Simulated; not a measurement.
Lattice energy of solid P2I4

Method: DFT PBE+D3(BJ), scalar-relativistic, plane waves, PAW.

Settings: cutoff 420 eV, Γ-centred mesh 6×4×4 on the computed 6-atom cell, Gaussian smearing of 0.02 eV; no spin polarisation.

The relaxed primitive cell holds 1 P2I4 (symmetry kept; residual pressure -0.01 GPa). Each molecule is also computed alone in a box with 9 Å or more between images, first as cut from the crystal, then relaxed.

```cif
data_structure
_symmetry_space_group_name_H-M 'P-1'
_symmetry_Int_Tables_number 2
_cell_length_a 4.3595
_cell_length_b 6.9741
_cell_length_c 7.2920
_cell_angle_alpha 80.861
_cell_angle_beta 74.609
_cell_angle_gamma 82.320
_cell_volume 210.06
loop_
_atom_site_label
_atom_site_type_symbol
_atom_site_symmetry_multiplicity
_atom_site_Wyckoff_symbol
_atom_site_fract_x
_atom_site_fract_y
_atom_site_fract_z
_atom_site_occupancy
P1 P 2 i 0.60836 0.14258 0.96184 1
I1 I 2 i 0.42931 0.22724 0.65802 1
I2 I 2 i 0.17378 0.30952 0.19834 1
```

Task: How strongly is the crystal bound?

Result: -1.276 eV (-123.1 kJ/mol) a molecule against the relaxed free molecules, without zero-point or thermal terms. Free molecules keep the site symmetry that they have in the crystal, and one conformer stands for all of a formula. The molecules are strained by 0.011 eV each in the crystal, which takes 210.1 Å³ a molecule. The gap on the mesh is 1.51 eV in the crystal and 2.70 eV between the free molecule's highest filled and lowest empty level.

The start is a cell measured at 120 K (doi:10.1107/S0108270195012510), with 217.66 Å³ a molecule; a static calculation leaves out thermal expansion, so the difference isn't the functional's error alone.

Spin-orbit coupling is left out.

Cost: 3 runs of about 7.1 core-minutes in all, on Arm Neoverse V1 (shared hosts).